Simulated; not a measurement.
**Mo2N: how the energy converges with the cutoff**

Mo2N, P1, a = 5.225 Å, b = 5.294 Å, c = 5.292 Å, α, β, γ = 32.3°, 31.7°, 31.5°. The program: PBE, PAW, cutoff varied, Γ-centred 12×12×12 mesh on 3 atoms, Gaussian smearing 0.10 eV; no spin polarisation. Single points at one geometry with displaced atoms, the cutoff alone changed; ΔE is the energy at zero smearing over the run at 600 eV. The runs up to 350 eV lie under the cutoff recommended for these PAW datasets.

| cutoff (eV) | ΔE (meV/atom) |
| --- | --- |
| 200 | 3328.87 |
| 250 | 675.46 |
| 300 | 133.18 |
| 350 | 23.23 |
| 420 | ? |

Task: Assume ΔE falls exponentially with the cutoff, fit y = ln ΔE against x, the cutoff in eV, to the other rows, and predict the missing value.

Result: y = 8.110, 6.515, 4.892, 3.145. Means x = 275.0, y = 5.6655; Σ(Δx)² = 12500, ΣΔxΔy = -412.9; the slope is their ratio. y = 14.75 − 0.03304 x, a factor of ten per 70 eV. At 420 eV this gives ΔE = 2.39 meV/atom. The run gave 2.33, a ratio of 1.03. The decay is steady over these rows.

7 further runs of this set didn't finish or converge.

Cost: 6 runs of about 3.8 core-minutes in all, on AMD EPYC 7R43 (Zen 3) (shared hosts).